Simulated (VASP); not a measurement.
A run of VASP 6.6.1 is set up as follows.

The input INCAR:

```
PREC = Accurate
ENCUT = 520
EDIFF = 1E-6
ISMEAR = 0
SIGMA = 0.1
LREAL = F
LASPH = T
NELM = 100
ALGO = Normal
ISIF = 2
LWAVE = F
LCHARG = F
GGA = PE
NBANDS = 11
```

KPOINTS

```
Automatic mesh
0
Gamma
  9 9 11
```

File POSCAR:

```
AlP
1.0
    3.9912508554      0.0000000000      0.0000153399
   -1.9956254277      3.4565246337     -0.0000153398
    1.9956372903     -1.1521817268      3.1411246817
Al P
1 1
Direct
    0.0016701734     -0.0016701734     -0.0050109315
    0.7483298266      0.2516701734      0.7550109315
```

Potentials or basis: VASP PAW PBE potentials, release 64 (Al, P).

Launch:

```console
$ cat potpaw_PBE.64/Al/POTCAR potpaw_PBE.64/P/POTCAR > POTCAR
$ mpirun -np 1 vasp_std > vasp.out
```

(1) Estimate the pressure.

(2) Predict the band gap on the k mesh.

## Answers

(1) -2.9 GPa.

(2) 1.55 eV, indirect (least direct gap 2.54 eV).

Caveat: an odd mesh through Γ misses points on the zone boundary, where band edges often lie.

Run time: the PBE single point behind this (2 atoms in its input) took 3 min of wall time on one MPI rank of Intel Xeon Platinum 8259CL (Skylake/Cascade Lake). The host was shared with other jobs, which can slow a run.
